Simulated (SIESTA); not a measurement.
**SnS under changes of volume**

One of the cells (24.675 Å³/atom); the others are scaled copies at fixed shape and fractional positions:

```
CELL_PARAMETERS angstrom
11.27417 0.00000 0.00000
0.00000 4.01340 0.00000
0.00000 0.00000 4.36270
ATOMIC_POSITIONS crystal
Sn 0.88060 0.75000 0.88020
Sn 0.61940 0.25000 0.38020
Sn 0.38060 0.75000 0.61980
Sn 0.11940 0.25000 0.11980
S 0.14920 0.75000 0.52070
S 0.35080 0.25000 0.02070
S 0.64920 0.75000 0.97930
S 0.85080 0.25000 0.47930
```

```yaml
Program: SIESTA 5.4.2
Functional: PBE
Potentials_or_basis: PseudoDojo 0.4 standard (PBE files)
Basis: DZP (energy shift 0.003 Ry; two zetas on semicore shells)
Grid_cutoff: 500 Ry
Energy_shift: 0.003 Ry
k_mesh: 3 × 7 × 6
Occupations: fermi-dirac, width 0.05 eV
Spin: no spin polarisation
```

| volume (Å³/atom) | energy over the lowest point (meV/atom) | pressure (GPa) | gap on the mesh (eV) | largest force (eV/Å) |
| --- | --- | --- | --- | --- |
| 22.740 | ? | ? | ? | ? |
| 23.224 | 44.04 | 6.4 | 0.80 | 0.700 |
| 23.708 | 27.08 | 4.9 | 0.88 | 0.549 |
| 24.675 | 6.16 | 2.2 | 1.01 | 0.274 |
| 25.159 | 1.45 | 1.0 | 1.05 | 0.182 |
| 25.643 | 0.00 | 0.0 | 1.08 | 0.098 |

Task: What does the run at 22.740 Å³/atom give?

Result: Energy over the lowest point 65.98 meV/atom; pressure 8.1 GPa; gap on the mesh 0.72 eV; largest force 0.855 eV/Å.

Worked out: A Birch-Murnaghan fit of order 3 (a polynomial in V^(-2/3)) to the other rows has its minimum at 25.62 Å³/atom with B0 = V·E''(V) = 53 GPa and B' = 4.2 at fixed shape and positions, which overstates the stiffness. It gives 65.98 meV/atom at 22.740 Å³/atom, against the run's 65.98, and -dE/dV = 8.1 GPa, against 8.1. A parabola through the other rows of the gap, of slope 5.08 eV per unit of ln V there, extrapolates to 0.70 eV, against the run's 0.72.

Energies are extrapolated to zero smearing.

Caveats: spin-orbit coupling is left out, which moves the levels of the heavy elements; an odd mesh through Γ misses points on the zone boundary, where band edges often lie; the basis of atomic orbitals isn't converged, which shifts pressures, moduli and gaps.

Time and hardware: 6 timed runs behind this (PBE single point; inputs of 8 atoms) took 2 to 2.1 min of wall time each (median 2.1 min), on one thread of Arm Neoverse V1. Launch command of the longest: `siesta SnS.fdf > SnS.out 2>&1`. The hosts were shared with other jobs, which can slow a run.
